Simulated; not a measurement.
## Ge on a Zr site in ZrO2, calculated

Level of theory: PBEsol, no spin polarisation, scalar-relativistic; plane waves to 420 eV (PAW set soft_2), k-mesh 2×2×2 shifted by half a step.

The relaxed host crystal (Kohn–Sham gap 3.59 eV):

```
Zr O
1.0
     5.12821    0.00000   -0.00738
     0.00000    5.21126    0.00000
    -0.87702    0.00000    5.22234
Zr O
4 8
Direct
  0.72281 0.95676 0.79061
  0.72281 0.54324 0.29061
  0.27719 0.45676 0.70939
  0.27719 0.04324 0.20939
  0.07003 0.16343 0.84125
  0.07003 0.33657 0.34125
  0.55139 0.25773 0.02034
  0.44861 0.75773 0.47966
  0.55139 0.24227 0.52034
  0.44861 0.74227 0.97966
  0.92997 0.66343 0.65875
  0.92997 0.83657 0.15875
```

Supercell of 24 atoms, rows of the matrix [[1,0,1],[-1,1,0],[-1,-1,0]] times the cell vectors; Ge on a Zr site at (0.723, 0.957, 0.791) in fractions of the cell above. Atoms are relaxed at the host's cell. The cell loses 1 of its 8 Zr, so this is a heavily doped crystal.

Distances from the Ge atom (Å), by shell of the perfect crystal:

| shell | perfect crystal | relaxed, charge 0 |
| --- | --- | --- |
| 2 O | 2.05 | 1.86 (1.85 to 1.87) |
| 3 O | 2.16 (2.15 to 2.17) | 1.95 (1.93 to 1.98) |
| 2 O | 2.24 (2.23 to 2.25) | 2.56 (2.31 to 2.81) |

```
charge  gap of the cell on the mesh (eV)           carriers
     0                              3.52  none in the bands
```

On this mesh the host's own supercell has a gap of 3.87 eV.

Formation energy of the neutral defect: 6.48 eV, taking atoms from and to the elements' standard states (no corrections for gases), so it belongs to those chemical potentials alone.

Caveats: semilocal functionals make gaps too small, which shifts levels too; small supercell, so energies and levels can be off by tenths of an eV; only one start was made, so other minima are possible.

Germanium replaces zirconium isovalently, as Ge(IV) for Zr(IV), which fits the absence of carriers in the neutral cell. The site is too large for it: five oxygens move in to between 1.85 and 1.98 Å, while the other two move out to 2.31 and 2.81 Å, the first at best a weak contact and the second essentially non-bonding. Ge(IV) is smaller than Zr(IV) and forms more covalent bonds, so it favours fewer, shorter bonds over the seven-fold environment of the host.

On the same mesh the gap falls from 3.87 to 3.52 eV. This suggests that antibonding Ge 4s–O 2p states lie at or just below the host's Zr 4d conduction edge, though the gaps alone can't separate this from a shift of the valence edge by the distorted oxygens.

The formation energy of 6.48 eV probably reflects mainly zirconium's much stronger affinity for oxygen, since the exchange releases Zr metal and oxidises elemental Ge. It is therefore no measure of the solubility of GeO2 in ZrO2.

Cost: 4 of the runs behind this (inputs of 12 to 24 atoms) took 2.3 to 32 s of wall time each, on 8 threads of Arm Neoverse V1. Of these: PBEsol single point (24 atoms), 2.3 s; PBEsol cell relaxation (12 atoms), 27 s; PBEsol relaxation (24 atoms), 32 s. Launch command: `dft run input.yaml --threads 8 --pin off --max-ram 16384MiB --backend cpu --events-out ev --progress --plain --runs-dir out`. Each time covers all that its run computed. The machines were shared, and the program was a development build.
